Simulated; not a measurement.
A run on Al₂O₃ that went wrong

Intended: Al₂O₃, PBE, plane waves and PAW. The input:

```yaml
crystal:
  lattice:
    - [1.500843248, 0.8665122532, 5.76671378]
    - [-1.500843248, 0.8665122532, 5.76671378]
    - [0.0, -1.7330245065, 5.76671378]
  atoms:
    - { symbol: Al, position: [0.80706128, 0.80706128, 0.80706128] }
    - { symbol: Al, position: [0.30673961, 0.30673961, 0.30673961] }
    - { symbol: O, position: [0.97182741, 0.97182741, 0.97182741] }
    - { symbol: O, position: [0.41787587, 0.41787587, 0.41787587] }
    - { symbol: O, position: [0.19349481, 0.19349481, 0.19349481] }
basis:
  ecutwfc: 420
kpoints:
  mp_grid: { grid: [12, 12, 12] }
hamiltonian:
  xc: pbe
scf:
  occupations: { method: fermi_dirac, width: 2.15 }
output:
  forces: true
  stress: true
  eigenvalues: true
```

Command:

```bash
dft run input.yaml --threads 1 --pin off --max-ram 2560MiB --backend cpu --events-out ev --progress --plain --runs-dir out
```

Output, shortened (HF is the Harris–Foulkes energy, dr2 the density residual in eV):

```text
basis.fft_grid_basis auto: the FFT boxes are laid along the combinations [[1, 0, -1], [0, 1, -1], [0, 0, 1]] of the cell's own vectors, 3.002, 3.002 and 6.021 Å long. The dense box has 24×24×45 points. Along the cell's own vectors, as sized, it would have 45×45×45, 3.52 times as many. Of the 6 symmetry operations that the crystal satisfies within crystal.symmetry.tolerance (time reversal apart …
band count auto-derived: 36 (N_el = 24.0; filled up to band 12; 17 by the electrons, moments and atoms)
Pseudopotential: Al, paw, valence charge 3, recommended cutoff 420 eV (normal)
Pseudopotential: O, paw, valence charge 6, recommended cutoff 420 eV (normal)
Crystal: 5 atoms, lattice volume = 44.998 Å³
Basis set: ecut = 420 eV, 841 PW (Γ), FFT grids on a1−a3, a2−a3, a3, exchange–correlation on 48×48×90 points (8 copies of the dense FFT grid, shifted against one another)
Bands: 36, of which v1, the nominal top of the filled ones, is band 12 counted from 1 (11 counted from 0)
Symmetry: 6 space group operations
Space group: R3m (ITA 160), of the structure as read, at distance tolerance 3.6e-5 Å
k-points: 189 of 1728 (time reversal used)
Initial density: superposition of atomic densities, corrected by the library's trained network
SCF iter   1: HF=-2788.179796 eV  Δρ=2.93e-2  dr2=5.17e-1
SCF iter   2: HF=-2788.119673 eV  Δρ=1.77e-2  dr2=2.24e-1
SCF iter   3: HF=-2788.081575 eV  Δρ=3.14e-3  dr2=1.21e-2
SCF iter   4: HF=-2788.079691 eV  Δρ=8.15e-4  dr2=1.16e-3
SCF iter   5: HF=-2788.079451 eV  Δρ=2.73e-4  dr2=7.18e-5
SCF iter   6: HF=-2788.079443 eV  Δρ=6.99e-5  dr2=3.09e-6
SCF iter   7: HF=-2788.079443 eV  Δρ=1.64e-5  dr2=1.42e-7
SCF iter   8: F=-2788.079444 eV  HF=-2788.079444 eV  Δρ=3.99e-6  dr2=6.95e-9
SCF 1 converged in 8 iterations: F = -2788.079444 eV  dr2 = 6.95e-9
SCF converged after 8 iterations
Free energy (F): -2788.079444 eV
E sigma→0 (E₀):  -2781.704617 eV
Entropy (-TS):   -12.749654 eV (-2549.931 meV/atom)
Fermi energy:    11.219437 eV
--- Forces (eV/Å), atoms counted from 1 ---
  atom   1  Al    -0.00000000     0.00000000    -0.23410536
  atom   2  Al     0.00000000    -0.00000000     0.07341532
  atom   3  O     -0.00000000     0.00000000    -0.05261384
  atom   4  O     -0.00000000    -0.00000000     0.15660080
  atom   5  O      0.00000000    -0.00000000     0.05667175
--- Stress (GPa, compression-positive) ---
       39.787577       0.000000       0.000000
        0.000000      39.787577       0.000000
        0.000000       0.000000      25.518759
  P = ⅓ Tr σ = 35.0313 GPa (350.313 kbar)
```

Task: The run converged, but its numbers aren't those of the intended crystal and state. Why?

Result: The fault is a smearing wider than the gap allows. The width is not small against the gap, so it moves electrons across it. The cure is a narrow smearing or fixed occupations.

Fix:

```diff
 scf:
-  occupations: { method: fermi_dirac, width: 2.15 }
+  occupations: { method: gaussian, width: 0.02 }
```

The mended run converges, with a pressure of 7.67 GPa, a largest force of 0.078 eV/Å, a gap on the mesh of 4.30 eV. The faulty run's energy lay 522 meV per atom higher.

Time of the mended run: 15 s on 1 thread of Intel(R) Xeon(R) Processor @ 2.70GHz, on a shared host, peak memory 0.46 GiB.

This form isn't the usual stable structure of the compound.